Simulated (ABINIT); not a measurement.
**SnS: band structure with PBEsol**

SnS:

```xyz
2
Lattice="0.0000 2.9000 2.9000 2.9000 0.0000 2.9000 2.9000 2.9000 0.0000" Properties=species:S:1:pos:R:3 pbc="T T T"
Sn    2.9000    2.9000    2.9000
S     0.0000    0.0000    0.0000
```

Measurements of this composition are mostly on another form, of space group No. 62.

```json
{"Program": "ABINIT 10.8.3 (patched build)", "Task": "band structure", "Functional": "PBEsol", "Potentials or basis": "JTH PAW PBE v2.0", "Cutoff": "599 eV", "k mesh": "8 × 8 × 8", "Occupations": "fermi-dirac, width 0.05 eV", "Spin": "no spin polarisation", "Fine-grid cutoff": "1197.3 eV"}
```

The pressure is -1.8 GPa and the band gap along the path is 0.22 eV, indirect (least direct gap 0.24 eV). The valence electrons inside the program's atomic spheres are Sn 11.76; S 3.53.

Levels at the corners of the path, in eV from the valence-band top:
```csv
point,band 8,band 9,band 10,band 11,band 12,band 13
Γ,-2.60,-2.60,-2.60,4.77,4.77,4.77
X,-5.91,-4.01,-4.01,2.89,5.41,5.41
W,-5.11,-5.11,-1.07,1.68,4.36,4.36
K,-5.49,-3.53,-2.62,3.02,3.66,4.88
Γ,-2.60,-2.60,-2.60,4.77,4.77,4.77
L,-2.38,-2.38,-0.10,0.62,1.38,1.38
U,-5.49,-3.53,-2.62,3.02,3.66,4.88
W,-5.11,-5.11,-1.07,1.68,4.36,4.36
L,-2.38,-2.38,-0.10,0.62,1.38,1.38
K,-5.49,-3.53,-2.62,3.02,3.66,4.88
```

Wall time 97 s on 1 thread of Arm Neoverse V2, on a shared host, peak memory 0.15 GiB.

Caveat: the PAW data sets were made with another functional, which shifts forces and pressure a little; spin-orbit coupling is left out, which moves the levels of the heavy elements.
